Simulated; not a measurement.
# Density of states of ThB2Ru3

Space group P6/mmm (No. 191). a = 5.528 Å, b = 5.528 Å, c = 3.070 Å, α = 90.00°, β = 90.00°, γ = 120.00°
```
atom  site  symmetry       x       y       z
  Th    1a     6/mmm  0.0000  0.0000  0.0000
   B    2c      -6m2  0.3333  0.6667  0.0000
  Ru    3g       mmm  0.5000  0.0000  0.5000
```

The runs use the primitive cell with vectors (5.528, 0.000, 0.000), (-2.764, 4.787, 0.000), (0.000, 0.000, 3.070) Å, to which the k mesh refers.

The cell is COD entry 4331431, as deposited and not checked against the literature; nothing was relaxed.

No spin–orbit coupling, which matters for the heavy atoms here.

The calculation used DFT, PBE, all-electron LAPW, scalar-relativistic.

Numerical set-up: a Γ-centred 6×6×9 k mesh, Fermi–Dirac smearing of 0.05 eV, basis error target 0.5 meV/atom, no spin polarisation.

(1) Which of the resolved shells contributes most within 0.3 eV of the Fermi level?

(2) Where is the centre of the filled Ru 4d states between -14 eV and the top of the filled states?

(3) Tabulate the density of states.

Results:

(1) Ru 4d, with 66 % of all states there; Th 6d follows with 14 %.

(2) -2.70 eV from the Fermi level.

(3) States per eV and cell, averaged over 0.6 eV, from -10.0 to 3.6 eV, with energies (bin centres) from the Fermi level; empty bins are left out. The partial columns, the largest 3 alone, are projections on Löwdin-orthogonalised atomic shells (those that the program's projection atoms carry: the occupied ones and, for some elements, an empty d or f shell; other empty shells have no column), summed over atoms of an element. Weights on diffuse s and p shells depend on that basis and aren't pure angular character.
| E (eV) | total | Ru 4d | Th 5f | B 2p |
| --- | --- | --- | --- | --- |
| -9.8 | 0.16 | 0.02 | 0.00 | 0.00 |
| -9.2 | 0.50 | 0.07 | 0.00 | 0.02 |
| -8.6 | 0.98 | 0.19 | 0.00 | 0.05 |
| -8.0 | 2.65 | 0.93 | 0.01 | 0.09 |
| -7.4 | 1.93 | 0.58 | 0.01 | 0.11 |
| -6.8 | 0.42 | 0.12 | 0.00 | 0.03 |
| -6.2 | 0.31 | 0.12 | 0.00 | 0.07 |
| -5.6 | 1.10 | 0.49 | 0.00 | 0.34 |
| -5.0 | 3.11 | 1.46 | 0.02 | 1.02 |
| -4.4 | 5.01 | 3.02 | 0.04 | 1.30 |
| -3.8 | 6.61 | 4.27 | 0.09 | 1.23 |
| -3.2 | 5.43 | 3.53 | 0.08 | 0.91 |
| -2.6 | 5.29 | 3.58 | 0.08 | 0.85 |
| -2.0 | 4.74 | 3.26 | 0.10 | 0.62 |
| -1.4 | 6.28 | 4.71 | 0.21 | 0.32 |
| -0.8 | 7.72 | 6.13 | 0.31 | 0.46 |
| -0.2 | 5.03 | 3.71 | 0.29 | 0.42 |
| 0.4 | 2.50 | 1.06 | 0.22 | 0.24 |
| 1.0 | 2.11 | 0.97 | 0.38 | 0.24 |
| 1.6 | 3.24 | 1.42 | 0.83 | 0.33 |
| 2.2 | 6.44 | 2.05 | 2.88 | 0.52 |
| 2.8 | 6.47 | 2.14 | 2.40 | 1.05 |
| 3.4 | 9.07 | 1.02 | 6.69 | 0.58 |

The run behind this (6 atoms in its input) needed 88 s on 2 threads (processor not recorded). The program was a development build.
